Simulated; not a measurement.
input.yaml

```yaml
crystal:
  lattice:
    - [4.087916, 0.0, 0.0]
    - [0.0, 4.087916, 0.0]
    - [0.0, 0.0, 4.087916]
  atoms:
    - { symbol: Sr, position: [0.0, 0.0, 0.0] }
    - { symbol: Te, position: [0.5, 0.5366935133, 0.5] }
basis:
  ecutwfc: 420
kpoints:
  mp_grid: { grid: [10, 10, 10] }
hamiltonian:
  xc: pbesol
scf:
  occupations: { method: gaussian, width: 0.05 }
output:
  forces: true
  stress: true
  eigenvalues: true
  populations: true
```

It can be run as
```bash
dft run input.yaml --threads 1 --pin off --backend cpu --events-out ev --progress --plain --runs-dir out  # memory cap (--max-ram) not shown
```

Theory: DFT PBEsol, scalar-relativistic, plane waves, PAW.

Part of what the program printed, abridged (final results; tables in files aren't shown):

```
SCF 1 converged in 6 iterations: F = -10396.758323 eV  dr2 = 8.64e-9
SCF converged after 6 iterations
Free energy (F): -10396.758323 eV
Harris-Foulkes:  -10396.758323 eV  (|F-HF|=1.79e-9)
Internal energy: -10396.758323 eV  (E = F + TS)
E sigma→0 (E₀):  -10396.758323 eV
Fermi energy:    8.761945 eV
--- Per-component energies (eV) ---
  E_band       = -349.099626
  E_kinetic    = 425.709629
  E_local      = -1946.713096  (includes V_loc(G=0)·N_el)
  E_nonlocal   = -104.458823
  E_hartree    = 982.783498
  E_xc         = -295.465064
  E_vxc        = -266.305593  (∫ρ·V_xc dr)
  E_paw        = -7229.741596  (= ΣΔE_a)
  E_vpaw       = -422.900636  (= ΣTr[D̂ρ^β])
  E_aug_tail   = -0.000162  (compensation charges beyond the density's cutoff)
  E_ewald      = -2229.381872
  E_core_change = 0.509163  (= ΣΔE_core)
  E_smearing   =  0.000000  (= −TS)
--- Forces (eV/Å), atoms counted from 1 ---
  atom   1  Sr     0.00000000     0.12000233     0.00000000
  atom   2  Te     0.00000000    -0.11993452     0.00000000
--- Stress (GPa, compression-positive) ---
       -1.736441       0.000000       0.000000
        0.000000      -1.716368       0.000000
        0.000000       0.000000      -1.736441
  P = ⅓ Tr σ = -1.7297 GPa (-17.297 kbar)
--- Band table (eV; the first three rows and the last of 126) ---
  k-point 0: bands = ["-27.3365", "-27.3363", "-27.3363", "-27.3334", "-27.3334", "-27.2799", "-9.2305", "-9.2254", "-9.2254", "-2.5155", "7.7767", "7.8367", "7.8367", "9.4369", "9.5578", "10.1330", "13.2194"]
  k-point 1: bands = ["-27.3366", "-27.3365", "-27.3362", "-27.3334", "-27.3331", "-27.2789", "-9.2461", "-9.2283", "-9.2234", "-2.4586", "7.1355", "7.7784", "7.8156", "9.5724", "9.8121", "10.7038", "13.2051"]
  k-point 2: bands = ["-27.3370", "-27.3368", "-27.3362", "-27.3334", "-27.3323", "-27.2763", "-9.2988", "-9.2232", "-9.2183", "-2.3032", "6.0628", "7.7503", "7.7587", "9.7314", "10.3515", "11.8353", "13.2580"]
  k-point 125: bands = ["-27.3395", "-27.3377", "-27.3377", "-27.3287", "-27.3286", "-27.2519", "-9.3541", "-9.3503", "-9.3503", "-1.1790", "5.3061", "5.3061", "5.3143", "11.8050", "11.8050", "11.8453", "14.8464"]
--- Löwdin populations: 2 sites ---
  site symbol q [e]
     0     Sr      8.4862
     1     Te     17.2081
  spilling = 0.011755 (of n_electrons = 26.000000)
```

The calculation finished and met its thresholds.

Timing: the PBEsol single point behind this (2 atoms in its input) needed 20 s of wall time on one thread (processor not recorded). The program was a development build.
